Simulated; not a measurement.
Runs of the program on SbAs. Symmetry: R-3m, No. 166, trigonal system. The conventional cell has a = 4.025 Å, b = 4.025 Å, c = 10.837 Å, α = 90.00°, β = 90.00°, γ = 120.00°. Sb (site symmetry -3m) has 6 As at 2.94 Å as nearest neighbours. As (site symmetry -3m) is surrounded by 6 Sb at 2.94 Å. Measurements of this composition are mostly on another form, of space group No. 160.

```csv
task,level,spin,fixed moment (μB),cell,smearing,points for each segment of the path,gap on the mesh (eV),pressure (GPa)
single point,LDA,off,-,as given,tetrahedron,-,none,-5.2
single point,PBEsol,off,-,as given,gaussian 0.1 eV,-,none,-4.2
band structure,RPBE+D4,off,-,as given,gaussian 0.1 eV,14,none,-5.9
electron localisation function,PBEsol,"collinear, ferromagnetic start",1,as given,gaussian 0.1 eV,-,-,(a)
single point,PBEsol,off,-,"another cell of the same crystal, with 2 atoms",gaussian 0.1 eV,-,none,-4.2
```

Alike in all rows: potentials or basis built-in PAW; k mesh 8 × 8 × 8; cutoff (eV) 420.

Q: Fill in the values left out.

A: (a) -2.4.

Caveats: the PAW data sets come from PBE, with cores solved anew for the run's functional, which leaves a small shift of forces and pressure; with tetrahedron occupations forces and stress needn't match the slope of the energy (some runs); spin-orbit coupling is left out, which moves the levels of the heavy elements (some runs); pairwise dispersion overbinds metals, which lowers pressure and volume (some runs); the total moment is fixed, so each spin has its own Fermi level (some runs); the thresholds are loose for stress (some runs).

A k mesh can miss the band edges, and the runs leave out spin-orbit coupling on As, Sb.

A gap of «none» marks a metal or a gap under the smearing width.

Runs at the PBE level aren't shown here.

Time and hardware: 5 timed runs behind this (inputs of 2 atoms) took 3.5 to 13 s of wall time each (median 5.3 s), on one thread of Intel Xeon at 2.3 GHz. Among them: LDA single point, 4.4 s; PBEsol single point (2 runs), 3.5 to 5.3 s each; RPBE+D4 band structure, 13 s. Launch command: `dft run input.yaml --threads 1 --pin off --max-ram 3584MiB --backend cpu --events-out ev --progress --plain --runs-dir out`. This isn't a like-for-like benchmark. The hosts were shared, so the times are rough. The program was a development build.
